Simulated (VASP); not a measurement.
# TiTeSe: equation of state with PBEsol

Crystal: TiTeSe.

```xyz
3
Lattice="3.6851 0.0000 0.0000 -1.8426 3.1914 0.0000 0.0000 0.0000 6.6348" Properties=species:S:1:pos:R:3 pbc="T T T"
Te    1.8426    1.0638    1.6698
Se    0.0000    2.1276    5.1062
Ti    0.0000    0.0000    6.4935
```

The cell comes from a database or a generator and needn't be the stable form of this composition.

```yaml
Program: VASP 6.6.1
Task: equation of state
Functional: PBEsol
Potentials_or_basis: VASP PAW PBE potentials, release 64 (Te, Se, Ti_sv)
Cutoff: 520 eV
k_mesh: 8 × 8 × 4
Occupations: fermi-dirac, width 0.05 eV
Spin: no spin polarisation
```

- Equilibrium volume: 25.04 Å³/atom
- Bulk modulus at fixed shape and positions: 72 GPa
- Pressure derivative of the bulk modulus: 4.2

Energy against volume, from the lowest point:
```
volume (Å³/atom)  energy (meV/atom)
          24.449               3.18
          24.970               0.00
          25.490               1.76
          26.010               7.95
          26.530              18.14
          27.050              31.91
          27.571              48.91
```

All runs of the series together: 6.4 min on 1 thread of Intel(R) Xeon(R) Platinum 8488C (Sapphire Rapids) (shared host).

Caveat: the cell was scaled at fixed shape and fractional positions, which overstates the stiffness of a crystal with free parameters, most of all of layers and chains; the PAW data sets were made with another functional, which shifts forces and pressure a little; this functional lacks dispersion, which binds the layers, so the pressure and a relaxed spacing across them are unreliable. The run has no spin-orbit coupling, so splittings on Te are missing.
